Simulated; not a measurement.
## Bi2Se3 (Paraguanajuatite): the effect of functional

Bi2Se3 (Paraguanajuatite):

```xyz
5
Lattice="2.0715 1.1960 9.5453 -2.0715 1.1960 9.5453 0.0000 -2.3920 9.5453" Properties=species:S:1:pos:R:3 pbc="T T T"
Bi    0.0000    0.0000   17.1587
Bi    0.0000    0.0000   11.4773
Se    0.0000    0.0000   22.5738
Se    0.0000    0.0000    6.0622
Se    0.0000    0.0000    0.0000
```

Alike in all runs:

```yaml
Program: an electronic-structure code
Task: band structure
Potentials_or_basis: all-electron LAPW, scalar-relativistic
Basis_error_allowed: 0.002 eV/atom
k_mesh: 8 × 8 × 8
Occupations: fermi-dirac, width 0.05 eV
Spin: no spin polarisation
```

One run gave: gap on the mesh 0.49 eV; pressure 1.4 GPa; largest force 0.08 eV/Å. Which functional did it use?
A. PBEsol
B. RPBE
C. r2SCAN
D. revPBE
E. BLYP

C.

```csv
functional,cutoff,gap on the mesh (eV),pressure (GPa),largest force (eV/Å)
LDA,208 eV (chosen from the basis error),0.10,-1.8,0.12
PBEsol,207 eV (chosen from the basis error),0.14,-0.3,0.15
RPBE,207 eV (chosen from the basis error),0.29,4.2,0.16
revPBE,207 eV (chosen from the basis error),0.27,3.8,0.16
BLYP,208 eV (chosen from the basis error),0.27,6.3,0.31
r2SCAN,207 eV (chosen from the basis error),0.49,1.4,0.08
```

Caveats: spin-orbit coupling is left out, which as a rule narrows the gap of such compounds by several tenths of an eV.

Runs at the PBE level aren't shown here.

Wall times with 5 atoms in the input: revPBE band structure, 31 s; RPBE band structure, 32 s; BLYP band structure, 32 s; r2SCAN band structure, 37 s; PBEsol band structure, 43 s; LDA band structure, 60 s. They ran on 4 threads of AMD EPYC 7R43 (Zen 3). The times give a sense of scale, and aren't a controlled comparison. The hosts were shared with other jobs. The program was a development build.
